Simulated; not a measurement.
**TaSe2 under changes of volume**

One of the cells (23.469 Å³/atom); the others are scaled copies at fixed shape and fractional positions:

```
Ta Se
1.0
     3.50985    0.00000    0.00000
    -1.75492    3.03962    0.00000
     0.00000    0.00000    6.59960
Ta Se
1 2
Direct
  0.00000 0.00000 0.00000
  0.33333 0.66667 0.24661
  0.66667 0.33333 0.75339
```

The cell is a database's computed one.

* Program: an electronic-structure code
* Functional: PBE
* Potentials or basis: all-electron LAPW, scalar-relativistic
* Basis error allowed: 0.001 eV/atom
* k mesh: 9 × 9 × 4
* Occupations: fermi-dirac, width 0.05 eV
* Spin: no spin polarisation

| volume (Å³/atom) | energy over the lowest point (meV/atom) | pressure (GPa) | largest force (eV/Å) |
| --- | --- | --- | --- |
| 22.061 | 42.60 | 8.6 | 1.293 |
| 22.531 | 21.46 | 5.9 | 0.940 |
| 23.000 | ? | ? | ? |
| 23.469 | 0.84 | 1.3 | 0.309 |
| 23.939 | 0.00 | -0.7 | 0.028 |
| 24.408 | 4.66 | -2.4 | 0.233 |
| 24.878 | 14.29 | -4.1 | 0.476 |

Problem. What does the run at 23.000 Å³/atom give?

Solution. Energy over the lowest point 7.77 meV/atom; pressure 3.5 GPa; largest force 0.612 eV/Å.

Worked out: A Birch-Murnaghan fit of order 3 (a polynomial in V^(-2/3)) to the other rows has its minimum at 23.77 Å³/atom with B0 = V·E''(V) = 99 GPa and B' = 4.1 at fixed shape and positions, which overstates the stiffness. It gives 7.79 meV/atom at 23.000 Å³/atom, against the run's 7.77, and -dE/dV = 3.5 GPa, against 3.5.

Energies are extrapolated to zero smearing.

Caveats: this functional lacks dispersion, which binds the layers, so the pressure and a relaxed spacing across them are unreliable; forces of over 1 eV/Å show positions far from the minimum, so gaps and moduli don't describe the material at rest (some runs).

Time and hardware: 7 timed runs behind this (PBE single point; inputs of 3 atoms) took 22 to 23 s of wall time each (median 23 s), on 2 threads of Arm Neoverse V2. Launch command: `dft run input.yaml --threads 2 --pin off --max-ram 5120MiB --backend cpu --events-out ev --progress --plain --runs-dir out`. The hosts were shared, so the times are rough. The program was a development build.
